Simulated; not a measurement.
LaTe:

```xyz
2
Lattice="0.0000 3.2180 3.2180 3.2180 0.0000 3.2180 3.2180 3.2180 0.0000" Properties=species:S:1:pos:R:3 pbc="T T T"
La    0.0000    0.0000    0.0000
Te    3.2180    3.2180    3.2180
```

- Program: an electronic-structure code
- Task: relaxation of cell and atoms
- Functional: PBE
- Potentials or basis: built-in PAW
- Cutoff: 420 eV (not typed: the program's choice for these potentials)
- k mesh: 7 × 7 × 7
- Occupations: fermi-dirac, width 0.05 eV
- Spin: no spin polarisation

At the start: volume 33.32 Å³/atom.

Task: Where does the relaxation end?

Result: It ends after 4 steps and the volume is 34.18 Å³/atom (+2.6 %); space group Fm-3m (No. 225, to 0.05 Å).

The path:
```tsv
step	energy change (eV)	largest force (eV/Å)	volume (Å³)
1	0.0000	0.0000	66.65
2	-0.0035	0.0000	69.49
3	-0.0070	0.0000	68.35
4	-0.0071	0.0000	68.35
```

Final structure:
```xyz
2
Lattice="0.0000 3.2452 3.2452 3.2452 0.0000 3.2452 3.2452 3.2452 0.0000" Properties=species:S:1:pos:R:3 pbc="T T T"
La    0.0000    0.0000    0.0000
Te    3.2452    3.2452    3.2452
```

Caveat: the plane-wave basis is chosen anew once the cell has moved, so the energies of steps on either side of that aren't comparable.

The PBE cell relaxation behind this (2 atoms in its input) needed 3.1 s (wall time) on 2 threads of Intel Xeon 6975P-C (Granite Rapids), with a peak memory of 0.4 GiB. Launch command: `dft run input.yaml --threads 2 --pin off --max-ram 5632MiB --backend cpu --events-out ev --progress --plain --runs-dir out`. The host was shared with other jobs. The program was a development build.
